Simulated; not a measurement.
Input, command and steps of a relaxation.

```yaml
crystal:
  lattice:
    - [3.8031078115, 0.0, 0.0]
    - [0.0, 3.8031078115, 0.0]
    - [0.0, 0.0, 3.8031078115]
  atoms:
    - { symbol: "Y", position: [0.5, 0.5, 0.5] }
    - { symbol: Mg, position: [0.0, 0.0, 0.0] }
basis:
  ecutwfc: 420
kpoints:
  mp_grid: { grid: [12, 12, 12] }
hamiltonian:
  xc: pbesol
scf:
  occupations: { method: gaussian, width: 0.1 }
output:
  forces: true
  stress: true
  eigenvalues: true
  write_density: true
  write_potential: true
  elf: true
  volumetric_format: npy
relax:
  adjacent_minimum: "off"
  f_tol: 0.005
  max_steps: 50
  cell: { stress_tol: 0.05 }
```

```bash
dft run input.yaml --threads 1 --pin off --max-ram 2560MiB --backend cpu --events-out ev --progress --plain --runs-dir out
```

All numbers below come from DFT PBEsol, scalar-relativistic, plane waves, PAW.

Of 3 frames 3 are shown, positions in Å and forces in eV/Å; the SCF threshold varies from step to step. Steps run on the plane waves of an earlier cell, with a Pulay correction in the pressure. The basis is chosen afresh for the last frame, the zero of the energies, and at times for earlier ones too; energy and pressure step there, also at an unchanged geometry.

```xyz
2
Lattice="3.8031 0.0000 0.0000 0.0000 3.8031 0.0000 0.0000 0.0000 3.8031" Properties=species:S:1:pos:R:3:forces:R:3 pbc="T T T" step=1 free_energy_over_end_meV_per_atom=4.33 pressure_GPa=-1.43
Y     1.9016    1.9016    1.9016    0.0000    0.0000    0.0000
Mg    0.0000    0.0000    0.0000    0.0000    0.0000    0.0000
2
Lattice="3.7603 0.0000 0.0000 0.0000 3.7603 0.0000 0.0000 0.0000 3.7603" Properties=species:S:1:pos:R:3:forces:R:3 pbc="T T T" step=2 free_energy_over_end_meV_per_atom=-0.02 pressure_GPa=-0.04
Y     1.8801    1.8801    1.8801    0.0000    0.0000    0.0000
Mg    0.0000    0.0000    0.0000    0.0000    0.0000    0.0000
2
Lattice="3.7603 0.0000 0.0000 0.0000 3.7603 0.0000 0.0000 0.0000 3.7603" Properties=species:S:1:pos:R:3:forces:R:3 pbc="T T T" step=3 free_energy_over_end_meV_per_atom=0.00 pressure_GPa=-0.04
Y     1.8801    1.8801    1.8801    0.0000    0.0000    0.0000
Mg    0.0000    0.0000    0.0000    0.0000    0.0000    0.0000
```

The run took 14 s on 1 thread of Arm Neoverse V1, with other jobs on the host, peak memory 0.36 GiB.